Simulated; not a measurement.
Level of theory: DFT PBE, scalar-relativistic, plane waves, PAW. All cells share a 420 eV cutoff and Γ-centred k meshes spaced at most about 0.3 Å⁻¹ (about 0.25 or finer for metals, 2π included). Collinear spin in cells that started with moments and kept them past the coarse steps, no spin elsewhere.

All energies are static (0 K, no zero-point motion).

Two forms of TiBr₃ were relaxed alike.

A. (site moments Ti 0.8 (×2) μB)

```cif
data_structure
_symmetry_space_group_name_H-M 'R-3:H'
_symmetry_Int_Tables_number 148
_cell_length_a 6.5091
_cell_length_b 6.5091
_cell_length_c 21.4331
_cell_angle_alpha 90.000
_cell_angle_beta 90.000
_cell_angle_gamma 120.000
_cell_volume 786.42
loop_
_atom_site_label
_atom_site_type_symbol
_atom_site_symmetry_multiplicity
_atom_site_Wyckoff_symbol
_atom_site_fract_x
_atom_site_fract_y
_atom_site_fract_z
_atom_site_occupancy
Ti1 Ti 6 c 0.33333 0.66667 0.00001 1
Br1 Br 18 f 0.64689 0.00004 0.07010 1
```

B. (site moments Ti 0.8 μB)

```cif
data_structure
_symmetry_space_group_name_H-M 'Cmmm'
_symmetry_Int_Tables_number 65
_cell_length_a 5.1338
_cell_length_b 14.5636
_cell_length_c 3.6686
_cell_angle_alpha 90.000
_cell_angle_beta 90.000
_cell_angle_gamma 90.000
_cell_volume 274.29
loop_
_atom_site_label
_atom_site_type_symbol
_atom_site_symmetry_multiplicity
_atom_site_Wyckoff_symbol
_atom_site_fract_x
_atom_site_fract_y
_atom_site_fract_z
_atom_site_occupancy
Ti1 Ti 2 d 0.00000 0.00000 0.50000 1
Br1 Br 4 i 0.50000 0.37412 0.00000 1
Br2 Br 2 c 0.50000 0.00000 0.50000 1
```

Question: Which would you expect to be lower, and how large is the difference?

Answer: A is lower, by 65 meV/atom. A has space group R-3 (No. 148), 32.8 Å³/atom and no gap on its mesh; B has space group Cmmm (No. 65), 34.3 Å³/atom and no gap. Counting Br atoms around Ti (those within 1.25 times the shortest such distance or 1.15 times the sum of covalent radii, 1.27 where that leaves under three), A and B both have Ti 6. Origin: A is a cell as deposited in COD, relaxed; B was invented.

No dispersion correction is applied, so the spacing and binding between layers, chains or molecules are poorly described (R-3, Cmmm), and this can change margins and order among such cells. In such compounds of Ti a zero gap at this level may well be an artefact, since no Hubbard U is applied. The magnetic state reached may not be the lowest. Cells relaxed within their symmetry can be saddle points. Some structure types and database cells were kept out of the candidates from the start, so a known form may be missing.

Run times: of two of the runs behind this (PBE cell relaxation; inputs of 4 to 8 atoms), the shorter took 3.1 min of wall time and the longer 8.3 min, on one thread of Arm Neoverse V2. Launch command: `dft run input.yaml --threads 1 --pin off --max-ram 2560MiB --backend cpu --events-out ev --progress --plain --runs-dir out`. The hosts were shared with other jobs. The program was a development build.
